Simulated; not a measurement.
**Cost of a DFT run on K15Te8**

```yaml
crystal:
  lattice:
    - [0.0, 8.152, 8.152]
    - [8.152, 0.0, 8.152]
    - [8.152, 8.152, 0.0]
  atoms:
    - { symbol: K, position: [0.125, 0.125, 0.625] }
    - { symbol: K, position: [0.125, 0.625, 0.125] }
    - { symbol: K, position: [0.125, 0.625, 0.625] }
    - { symbol: K, position: [0.625, 0.125, 0.125] }
    - { symbol: K, position: [0.625, 0.125, 0.625] }
    - { symbol: K, position: [0.625, 0.625, 0.125] }
    - { symbol: K, position: [0.625, 0.625, 0.625] }
    - { symbol: K, position: [0.375, 0.375, 0.375] }
    - { symbol: K, position: [0.375, 0.375, 0.875] }
    - { symbol: K, position: [0.375, 0.875, 0.375] }
    - { symbol: K, position: [0.375, 0.875, 0.875] }
    - { symbol: K, position: [0.875, 0.375, 0.375] }
    - { symbol: K, position: [0.875, 0.375, 0.875] }
    - { symbol: K, position: [0.875, 0.875, 0.375] }
    - { symbol: K, position: [0.875, 0.875, 0.875] }
    - { symbol: Te, position: [0.0, 0.0, 0.0] }
    - { symbol: Te, position: [0.0, 0.0, 0.5] }
    - { symbol: Te, position: [0.0, 0.5, 0.0] }
    - { symbol: Te, position: [0.0, 0.5, 0.5] }
    - { symbol: Te, position: [0.5, 0.0, 0.0] }
    - { symbol: Te, position: [0.5, 0.0, 0.5] }
    - { symbol: Te, position: [0.5, 0.5, 0.0] }
    - { symbol: Te, position: [0.5, 0.5, 0.5] }
total_charge: -1
kpoints:
  mp_grid: { grid: [2, 2, 2] }
scf:
  occupations: { method: fermi_dirac, width: 0.01 }
hamiltonian:
  xc: pbe
  pseudopotentials: { kind: paw }
output:
  forces: true
  stress: true
  populations: true
  efg: { quadrupole_moments_barn: { K: 0.0603 }, contact_densities: true }
```

```sh
dft run input.yaml --threads 1 --pin off --max-ram 3072MiB --backend cpu --events-out ev --progress --plain --runs-dir out
```

It runs on 1 thread of AMD EPYC 9R45 96-Core Processor (Zen 5) (x86_64; 16 cores open to the job, memory cap 3.0 GiB, no GPU), a shared host with a load of 0.6 a core.

Q: How much time and memory should be set aside?

A: About 20 s of wall time (20 s of CPU time) and 1.5 GiB. The run holds 264 valence electrons in 159 bands, about 21187 plane waves a k-point and 3 irreducible k-points, and took 9 SCF iterations. Times on a shared host vary by tens of per cent.
